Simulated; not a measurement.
# HfPbO3 (Pm-3m): notebook

Aim: see how the results for HfPbO3 move with the level of theory and the settings. Levels: revPBE+D3(BJ), revPBE+D4. Tasks: relaxation of cell and atoms.

Everything below comes from runs of the program. Logs are shortened: lines on timing, memory, paths and dates and some standing lists are left out, and cuts for length are marked.

**1. The crystal as given**

Symmetry: Pm-3m, No. 221, cubic system. The conventional cell has a = 4.155 Å, b = 4.155 Å, c = 4.155 Å, α = 90.00°, β = 90.00°, γ = 90.00°. Pb (site symmetry m-3m) has 12 O at 2.94 Å as nearest neighbours. Hf (site symmetry m-3m) has 6 O at 2.08 Å as nearest neighbours. O (site symmetry 4/mmm) has 2 Hf at 2.08 Å as nearest neighbours.

The cell comes from a database or a generator and needn't be the stable form of this composition.

**2. Relaxation of cell and atoms, revPBE+D3(BJ)**

File input.yaml:

```yaml
crystal:
  lattice:
    - [4.155481, 0.0, 0.0]
    - [0.0, 4.155481, 0.0]
    - [0.0, 0.0, 4.155481]
  atoms:
    - { symbol: Pb, position: [0.0, 0.0, 0.0] }
    - { symbol: Hf, position: [0.5, 0.5, 0.5] }
    - { symbol: O, position: [0.5, 0.5, 0.0] }
    - { symbol: O, position: [0.5, 0.0, 0.5] }
    - { symbol: O, position: [0.0, 0.5, 0.5] }
hamiltonian:
  xc: revpbe
  pseudopotentials: { kind: paw }
  dispersion: d3bj
kpoints:
  mp_grid: { grid: [7, 7, 7] }
scf:
  occupations: { method: fermi_dirac, width: 0.05 }
output:
  forces: true
  stress: true
  eigenvalues: true
relax:
  f_tol: 0.01
  max_steps: 40
  cell: { stress_tol: 0.05 }
```

Potentials or basis: built-in PAW.

Command:

```sh
$ dft run input.yaml --threads 2 --pin off --max-ram 5632MiB --backend cpu --events-out ev --progress --plain --runs-dir out
```

Output:

```text
Warning: RAYON_NUM_THREADS=2 ignored (pool sized by the plan → 2); use --threads N
Engine: dft, aarch64-unknown-linux-gnu
Pseudopotentials: kind: paw
Pseudopotential: Pb, paw, valence charge 14, recommended cutoff 420 eV (normal), Pb.paw
Pseudopotential: Hf, paw, valence charge 26, recommended cutoff 420 eV (normal), Hf.paw
Pseudopotential: O, paw, valence charge 6, recommended cutoff 420 eV (normal), O.paw
Functional definition: revPBE
  parameter kappa = 1.245
  parameter beta = 0.06672455060314922
  exchange = pbe_x(kappa = kappa, mu = beta*pi^2/3)
  correlation = pbe_c(beta = beta)
Crystal: 5 atoms, lattice volume = 71.757 Å³
Basis set: ecut = 420 eV, 1365 PW (Γ), exchange–correlation on 60×60×60 points (8 copies of the dense FFT grid, shifted against one another)
Bands: 35, of which v1, the nominal top of the filled ones, is band 29 counted from 1 (28 counted from 0)
Symmetry: 48 space group operations
Space group: Pm-3m (ITA 221), of the structure as read, at distance tolerance 4.2e-5 Å
k-points: 20 of 343
Non-local potential: Pb, projectors of the file, l = 0: 2, l = 1: 2, l = 2: 2, l = 3: 2
Non-local potential: Hf, projectors of the file, l = 0: 3, l = 1: 2, l = 2: 2, l = 3: 3
Non-local potential: O, projectors of the file, l = 0: 2, l = 1: 2, l = 2: 1
PAW form: soft (Blöchl's): semilocal exchange-correlation on the pseudo side does not see the compensation charge
PAW frozen core: Pb, regenerated for the run's functional, and the local potential with it (the file was generated under x = pbe(κ = 0.804, μ = 0.2195149727645171), c = pbe(β = 0.06672455060314922))
PAW frozen core: Hf, regenerated for the run's functional, and the local potential with it (the file was generated under x = pbe(κ = 0.804, μ = 0.2195149727645171), c = pbe(β = 0.06672455060314922))
PAW frozen core: O, regenerated for the run's functional, and the local potential with it (the file was generated under x = pbe(κ = 0.804, μ = 0.2195149727645171), c = pbe(β = 0.06672455060314922))
PAW one-centre angular grid: Pb, 590 points (default); XC on 64 Gauss nodes
PAW one-centre angular grid: Hf, 590 points (default); XC on 64 Gauss nodes
PAW one-centre angular grid: O, 110 points (default); XC on 64 Gauss nodes
Initial density: superposition of atomic densities (neutral atoms: chi_scale 0, normalization atom), corrected by the library's trained network
Initial wavefunctions: pseudopotential atomic-orbital guess
Functional: x = revpbe(κ = 1.245, μ = 0.2195149727645171), c = pbe(β = 0.06672455060314922)
SCF iter   1: F=—  HF=-29360.639325 eV  |F-HF|=—  |Δ(HF+E_count)|=         —  Δρ=2.93e-3  dr2=1.09e-2  ethr=1.77e-3  ⟨swp⟩=6.5  Hψ=2708  notcnv=0
preconditioner: auto → Resta (q_TF=auto, 2.633 Å⁻¹)  ε∞=4.9  [insulator: Δε(μ)=2.823 eV  Ē_g=16.555 eV  σ=0.050 eV  W_gap=1.00  n_scr=26 (ndim 8)  ℏωp=32.8 eV  f_vac=0.007  D(μ)=0.00/eV (n_scr^D=0)  ε∞_Penn≈4.9]
SCF iter   2: F=—  HF=-29360.638226 eV  |F-HF|=—  |Δ(HF+E_count)|=   1.10e-3  Δρ=1.70e-3  dr2=4.54e-3  ethr=1.88e-5  ⟨swp⟩=2.8  Hψ=1338  notcnv=0
SCF iter   3: F=—  HF=-29360.637235 eV  |F-HF|=—  |Δ(HF+E_count)|=   9.91e-4  Δρ=5.92e-4  dr2=4.78e-4  ethr=7.82e-6  ⟨swp⟩=2.2  Hψ=1073  notcnv=0  defer=1
SCF iter   4: F=—  HF=-29360.636752 eV  |F-HF|=—  |Δ(HF+E_count)|=   4.83e-4  Δρ=2.80e-4  dr2=6.44e-5  ethr=8.25e-7  ⟨swp⟩=2.0  Hψ=1230  notcnv=0  defer=1
SCF iter   5: F=—  HF=-29360.636820 eV  |F-HF|=—  |Δ(HF+E_count)|=   6.79e-5  Δρ=9.03e-5  dr2=6.93e-6  ethr=1.11e-7  ⟨swp⟩=2.0  Hψ=1099  notcnv=0  defer=5
SCF iter   6: F=—  HF=-29360.636819 eV  |F-HF|=—  |Δ(HF+E_count)|=   3.77e-7  Δρ=2.12e-5  dr2=3.46e-7  ethr=1.20e-8  ⟨swp⟩=2.1  Hψ=1160  notcnv=0  defer=7
SCF iter   7: F=-29360.636820 eV  HF=-29360.636820 eV  |F-HF|=2.96e-8  |Δ(HF+E_count)|=   3.91e-7  Δρ=8.40e-6  dr2=3.83e-8  ethr=1.72e-10  ⟨swp⟩=8.7  Hψ=3093  notcnv=0
SCF 1 converged in 7 iterations: F = -29360.636820 eV  dr2 = 3.83e-8
relax step   1: F+E_penalty+E_count = -29360.63681982 eV  Δ(F+E_penalty+E_count) = +0.000e0 eV  max|allowed force component| = 7.422e-28 eV/Å  Δτ_max = 0.0000 Å  P = -0.939 GPa  Ω = 71.757 Å³  (7 SCF iters, dr2 threshold 1.00e-7 eV, accepted)
Crystal: 5 atoms, lattice volume = 71.176 Å³
Basis set: ecut = 420 eV, 1357 PW (Γ), exchange–correlation on 60×60×60 points (8 copies of the dense FFT grid, shifted against one another)
Initial density: handed on by an earlier stage of this run
[... 19 lines left out ...]
SCF iter   5: F=-29360.639254 eV  HF=-29360.639254 eV  |F-HF|=2.84e-8  |Δ(HF+E_count)|=   7.11e-8  Δρ=7.03e-6  dr2=4.88e-8  ethr=9.54e-10  ⟨swp⟩=2.0  Hψ=1245  notcnv=0
SCF iter   6: F=-29360.639254 eV  HF=-29360.639254 eV  |F-HF|=6.22e-10  |Δ(HF+E_count)|=   4.05e-9  Δρ=1.42e-6  dr2=1.46e-9  ethr=8.41e-11  ⟨swp⟩=1.9  Hψ=2339  notcnv=0
SCF 3 converged in 6 iterations: F = -29360.639254 eV  dr2 = 1.46e-9
relax step   3: F+E_penalty+E_count = -29360.63925362 eV  Δ(F+E_penalty+E_count) = +3.319e-4 eV  max|allowed force component| = 1.294e-29 eV/Å  Δτ_max = 0.0000 Å  P = -0.004 GPa  Ω = 71.358 Å³  energy of the carried Pulay correction = +1.254e-3 eV  (6 SCF iters, dr2 threshold 4.66e-7 eV, accepted)
Initial wavefunctions: pseudopotential atomic-orbital guess (no wavefunctions were taken with the density)
iter 1 solved again at ethr=1.05e-7 eV; its pass at ethr=3.10e-3 eV (dr2=6.11e-5 eV) is discarded
SCF iter   1: F=—  HF=-29360.637774 eV  |F-HF|=—  |Δ(HF+E_count)|=         —  Δρ=5.35e-5  dr2=3.14e-7  ethr=1.05e-7  ⟨swp⟩=3.1  Hψ=4638  notcnv=0
preconditioner: auto → Resta (q_TF=auto, 2.636 Å⁻¹)  ε∞=5.0  [insulator: Δε(μ)=2.778 eV  Ē_g=16.539 eV  σ=0.050 eV  W_gap=1.00  n_scr=26 (ndim 8)  ℏωp=32.9 eV  f_vac=0.007  D(μ)=0.00/eV (n_scr^D=0)  ε∞_Penn≈5.0]
SCF iter   2: F=—  HF=-29360.637812 eV  |F-HF|=—  |Δ(HF+E_count)|=   3.81e-5  Δρ=2.28e-5  dr2=5.97e-8  ethr=5.42e-10  ⟨swp⟩=3.0  Hψ=1471  notcnv=0
SCF iter   3: F=—  HF=-29360.637812 eV  |F-HF|=—  |Δ(HF+E_count)|=   1.23e-7  Δρ=7.07e-6  dr2=8.74e-9  ethr=1.03e-10  ⟨swp⟩=2.0  Hψ=1170  notcnv=0
SCF iter   4: F=—  HF=-29360.637812 eV  |F-HF|=—  |Δ(HF+E_count)|=   1.36e-8  Δρ=4.82e-7  dr2=5.61e-11  ethr=1.51e-11  ⟨swp⟩=2.0  Hψ=1196  notcnv=0
SCF iter   5: F=—  HF=-29360.637812 eV  |F-HF|=—  |Δ(HF+E_count)|=  8.73e-11  Δρ=1.25e-7  dr2=1.19e-11  ethr=1.00e-12  ⟨swp⟩=2.0  Hψ=840  notcnv=0
SCF iter   6: F=-29360.637812 eV  HF=-29360.637812 eV  |F-HF|=1.09e-11  |Δ(HF+E_count)|=  1.82e-11  Δρ=9.39e-8  dr2=5.09e-12  ethr=1.00e-12  ⟨swp⟩=4.3  Hψ=2486  notcnv=0
SCF 4 converged in 6 iterations: F = -29360.637812 eV  dr2 = 5.09e-12
relax step   4: F+E_penalty+E_count = -29360.63781242 eV  Δ(F+E_penalty+E_count) = +1.441e-3 eV  max|allowed force component| = 1.378e-29 eV/Å  Δτ_max = 0.0000 Å  P = -0.037 GPa  Ω = 71.358 Å³  stress off target by 3.70e-2 GPa  SCF on the basis re-selected at this cell (its energy is not comparable with the rows above)  (6 SCF iters)
basis re-selected at this cell: Δ(F+E_penalty+E_count) = +1.441e-3 eV, ΔP = -0.033 GPa vs the last step (what re-selecting the basis moved, of the pressure what is left beyond the Pulay correction that the steps carried, after the strain that the cell walked since its last selection, with what the two solves' SCF thresholds leave and, on support functions, any second-order correction that the steps lacked; it is no measure of the basis error at this ecutwfc). This SCF's stress stands 3.70e-2 GPa from its target on what of the cell is left free (relax.cell.stress_tol is 5.00e-2 GPa) and its largest allowed force component is 1.38e-29 eV/Å (relax.f_tol is 1.00e-2 eV/Å): within both
SCF converged after 6 iterations
Free energy (F): -29360.637812 eV
Harris-Foulkes:  -29360.637812 eV  (|F-HF|=1.09e-11)
Internal energy: -29360.637812 eV  (E = F + TS)
E sigma→0 (E₀):  -29360.637812 eV
Fermi energy:    12.804654 eV
--- Per-component energies (eV) ---
  E_band       = -67.777348
  E_kinetic    = 1232.796208
  E_local      = -8232.748244  (includes V_loc(G=0)·N_el)
  E_nonlocal   = -751.513447
  E_hartree    = 3687.910193
  E_xc         = -744.870402
  E_vxc        = -682.445492  (∫ρ·V_xc dr)
  E_paw        = -17826.014694  (= ΣΔE_a)
  E_vpaw       = 990.305794  (= ΣTr[D̂ρ^β])
  E_aug_tail   = 0.007481  (compensation charges beyond the density's cutoff)
  E_ewald      = -6723.866759
  E_disp       = -2.214897  (pairwise vdW)
  E_core_change = -0.123251  (= ΣΔE_core)
  E_smearing   = -0.000000  (= −TS)
  E_closure    = 0.000000  (closes the sum)
  Σ components = -29360.637812   (vs F -29360.637812, Δ=0.00e0)
--- Forces (eV/Å), atoms counted from 1 ---
  atom   1  Pb    -0.00000000    -0.00000000     0.00000000
  atom   2  Hf    -0.00000000     0.00000000     0.00000000
  atom   3  O      0.00000000     0.00000000     0.00000000
  atom   4  O     -0.00000000     0.00000000     0.00000000
  atom   5  O      0.00000000     0.00000000    -0.00000000
  max |Σ_I F_I| component: 1.53e-29 eV/Å
--- Stress (GPa, compression-positive) ---
       -0.036971      -0.000000      -0.000000
       -0.000000      -0.036971       0.000000
       -0.000000       0.000000      -0.036971
  P = ⅓ Tr σ = -0.0370 GPa (-0.370 kbar)
--- Band table (eV; the first three rows and the last of 20) ---
  k-point 0: bands = ["-48.4337", "-17.2289", "-17.2289", "-17.2289", "-5.7000", "-5.0502", "-5.0502", "-4.3694", "-4.3694", "-4.3694", "-4.2190", "-4.2190", "1.7215", "1.7215", "1.7215", "1.7603", "1.7603", "1.7603", "1.7619", "5.2677", "8.7726", "8.7726", "8.7726", "10.4844", "10.4844", "10.4844", "11.0480", "11.0480", "11.0480", "15.7532", "15.7532", "15.7532", "17.9741", "17.9741", "17.9741"]
  k-point 1: bands = ["-48.4336", "-17.2560", "-17.2281", "-17.2281", "-5.6144", "-5.0218", "-4.9720", "-4.3732", "-4.3732", "-4.3691", "-4.2492", "-4.2025", "1.7226", "1.7226", "1.7332", "1.7602", "1.7619", "1.7621", "1.7621", "5.0919", "8.8109", "8.8109", "8.8624", "10.3405", "10.3405", "10.4386", "10.5985", "11.0038", "11.0038", "15.7635", "16.1220", "16.1220", "16.9469", "17.9070", "17.9070"]
  k-point 2: bands = ["-48.4333", "-17.3159", "-17.2264", "-17.2264", "-5.4588", "-4.9481", "-4.7668", "-4.3817", "-4.3817", "-4.3684", "-4.3269", "-4.1398", "1.7247", "1.7247", "1.7598", "1.7618", "1.7659", "1.7663", "1.7663", "4.7637", "8.3033", "8.8954", "8.8954", "10.0112", "10.0112", "10.3400", "10.5916", "10.9885", "10.9885", "15.3582", "15.7867", "16.6776", "16.6776", "18.0363", "18.0363"]
  k-point 19: bands = ["-48.4321", "-17.3532", "-17.3530", "-17.3530", "-4.7418", "-4.7195", "-4.7195", "-4.3468", "-4.3468", "-3.8495", "-3.8276", "-3.8276", "1.7561", "1.7769", "1.7769", "1.7772", "1.8412", "1.8443", "1.8443", "5.1870", "7.0721", "7.0721", "7.2026", "7.5826", "7.7272", "7.7272", "11.3270", "11.3270", "11.3524", "16.7105", "17.1485", "17.1485", "19.2412", "19.2848", "19.2848"]
--- Relaxed structure (3 steps of the walk, 3 accepted, 1 SCFs on fresh bases) ---
  F+E_penalty+E_count = -29360.63781242 eV   max|allowed force component| = 1.378e-29 eV/Å   (the final SCF, on the basis selected at the relaxed cell)
  cell:  # Å, volume = 71.3579 Å³
    - [4.1477637159780345, 1.918406780541973e-34, 1.4444474582904269e-34]
    - [1.918406780541973e-34, 4.1477637159780345, -1.6049416203226965e-35]
    - [8.024708101613483e-35, -1.6049416203226965e-35, 4.1477637159780345]
  atoms:
    - { symbol: Pb, position: [2.054705440869488e-34, 9.887304377093617e-35, 5.561608712111578e-35] }
    - { symbol: Hf, position: [0.5, 0.5, 0.5] }
    - { symbol: O, position: [0.5, 0.5, -1.3904021780321095e-35] }
    - { symbol: O, position: [0.5, -3.244271748738696e-35, 0.5] }
    - { symbol: O, position: [-1.730278265989861e-34, 0.5, 0.5] }
```

It took 7.9 s on 2 threads of Arm Neoverse V1, shared host; peak memory 0.4 GiB.

Results:

* Free energy: -29360.6378 eV
* Relaxed volume: 14.27 Å³/atom
* Relaxed cell: a = 4.148 Å, b = 4.148 Å, c = 4.148 Å, α = 90.00°, β = 90.00°, γ = 90.00°
* Space group after relaxing (to 0.05 Å): Pm-3m (No. 221)
* Energy gained by relaxing: 0.2 meV/atom
* Ionic steps: 4
* Pressure after relaxing: 0.0 GPa
* Band gap on the k mesh: 2.78 eV, indirect (least direct gap 2.88 eV)

The path:
| step | energy change (eV) | largest force (eV/Å) | volume (Å³) |
| --- | --- | --- | --- |
| 1 | 0.0000 | 0.0000 | 71.76 |
| 2 | -0.0028 | 0.0000 | 71.18 |
| 3 | -0.0024 | 0.0000 | 71.36 |
| 4 | -0.0010 | 0.0000 | 71.36 |

Final structure:
```yaml
crystal:
  lattice:
    - [4.14776, 0.00000, 0.00000]
    - [0.00000, 4.14776, 0.00000]
    - [0.00000, 0.00000, 4.14776]
  atoms:
    - { symbol: Pb, position: [0.00000, 0.00000, 0.00000] }
    - { symbol: Hf, position: [0.50000, 0.50000, 0.50000] }
    - { symbol: O, position: [0.50000, 0.50000, 0.00000] }
    - { symbol: O, position: [0.50000, 0.00000, 0.50000] }
    - { symbol: O, position: [0.00000, 0.50000, 0.50000] }
```

Caveat: odd divisions of the mesh miss points on the zone boundary, where band edges often lie, so the gap on the mesh can be too wide; the plane-wave basis is chosen anew once the cell has moved, so the energies of steps on either side of that aren't comparable; the pressure holds a Pulay correction of +0.5 GPa for the finite cutoff; spin-orbit coupling is left out, which as a rule narrows the gap of such compounds by several tenths of an eV; the PAW data sets come from PBE, with cores solved anew for the run's functional, which leaves a small shift of forces and pressure. A hybrid or GW would open this gap; revPBE tends to underestimate it.

**3. Relaxation of cell and atoms, revPBE+D4**

Edit input.yaml of step 2 so:

```diff
@@ -14,3 +14,3 @@
   pseudopotentials: { kind: paw }
-  dispersion: d3bj
+  dispersion: d4
 kpoints:
```

Potentials or basis: built-in PAW.

Command:

```sh
$ dft run input.yaml --threads 2 --pin off --max-ram 5632MiB --backend cpu --events-out ev --progress --plain --runs-dir out
```

Wall time 8.8 s (2 threads of Arm Neoverse V1, shared host); peak memory 0.4 GiB.

It converged, with:

```
Free energy                            : -29360.5739 eV
Relaxed volume                         : 14.30 Å³/atom
Relaxed cell                           : a = 4.151 Å, b = 4.151 Å, c = 4.151 Å, α = 90.00°, β = 90.00°, γ = 90.00°
Space group after relaxing (to 0.05 Å) : Pm-3m (No. 221)
Energy gained by relaxing              : 0.1 meV/atom
Ionic steps                            : 4
Pressure after relaxing                : 0.0 GPa
Band gap on the k mesh                 : 2.77 eV, indirect (least direct gap 2.88 eV)
```

Step by step:
| step | energy change (eV) | largest force (eV/Å) | volume (Å³) |
| --- | --- | --- | --- |
| 1 | 0.0000 | 0.0000 | 71.76 |
| 2 | -0.0014 | 0.0000 | 71.43 |
| 3 | -0.0012 | 0.0000 | 71.51 |
| 4 | -0.0006 | 0.0000 | 71.51 |

Final structure:
```
CELL_PARAMETERS angstrom
4.15078 0.00000 0.00000
0.00000 4.15078 0.00000
0.00000 0.00000 4.15078
ATOMIC_POSITIONS crystal
Pb 0.00000 0.00000 0.00000
Hf 0.50000 0.50000 0.50000
O 0.50000 0.50000 0.00000
O 0.50000 0.00000 0.50000
O 0.00000 0.50000 0.50000
```

Levels at points of the mesh, in eV from the valence-band top:
| k point | band 26 | band 27 | band 28 | band 29 | band 30 | band 31 | band 32 | band 33 |
| --- | --- | --- | --- | --- | --- | --- | --- | --- |
| (0.00, 0.00, 0.00) | -0.87 | -0.31 | -0.31 | -0.31 | 4.39 | 4.39 | 4.39 | 6.60 |

Caveat: odd divisions of the mesh miss points on the zone boundary, where band edges often lie, so the gap on the mesh can be too wide; the plane-wave basis is chosen anew once the cell has moved, so the energies of steps on either side of that aren't comparable; the pressure holds a Pulay correction of +0.5 GPa for the finite cutoff; spin-orbit coupling is left out, which as a rule narrows the gap of such compounds by several tenths of an eV; the PAW data sets come from PBE, with cores solved anew for the run's functional, which leaves a small shift of forces and pressure. A k mesh can miss the band edges.
